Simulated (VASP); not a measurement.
Crystal: SrAlSi.

```xyz
3
Lattice="4.2498 0.0000 0.0000 -2.1249 3.6804 0.0000 0.0000 0.0000 4.7795" Properties=species:S:1:pos:R:3 pbc="T T T"
Sr    0.0000    0.0000    0.0000
Al    2.1249    1.2268    2.3897
Si    0.0000    2.4536    2.3897
```

Measurements of this composition are mostly on another form, of space group No. 191.

| Property | Result |
| --- | --- |
| Program | VASP 6.6.1 |
| Task | relaxation of cell and atoms |
| Functional | LDA |
| Potentials or basis | VASP PAW LDA potentials, release 64 (Sr_sv, Al, Si) |
| Cutoff | 600 eV |
| k mesh | 12 × 12 × 8 |
| Occupations | methfessel-paxton, width 0.1 eV |
| Spin | no spin polarisation |

At the start: pressure -2.9 GPa; volume 24.92 Å³/atom.

Question: How do energy, volume and symmetry change on relaxing?

Answer: Over 5 steps the energy falls by 14.9 meV/atom and the volume is 23.42 Å³/atom (-6.0 %); space group P-6m2 (No. 187, to 0.05 Å).

The path:
```tsv
step	energy change (eV)	largest force (eV/Å)	pressure (GPa)	volume (Å³)
1	0.0000	0.0000	-2.85	74.76
2	-0.0348	0.0000	0.84	70.06
3	-0.0366	0.0000	0.10	70.87
4	-0.0429	0.0000	0.06	70.56
5	-0.0447	0.0000	0.03	70.27
```

Final structure:
```xyz
3
Lattice="4.2077 0.0000 0.0000 -2.1039 3.6440 0.0000 0.0000 0.0000 4.5827" Properties=species:S:1:pos:R:3 pbc="T T T"
Sr    0.0000    0.0000    0.0000
Al    2.1039    1.2147    2.2914
Si    0.0000    2.4293    2.2914
```

The LDA cell relaxation behind this (3 atoms in its input) took 3.2 min of wall time on 2 MPI ranks of AMD EPYC 7R13 (Zen 3). The command was `mpirun -np 2 vasp_std > vasp.out`. The host was shared with other jobs, which can slow a run.
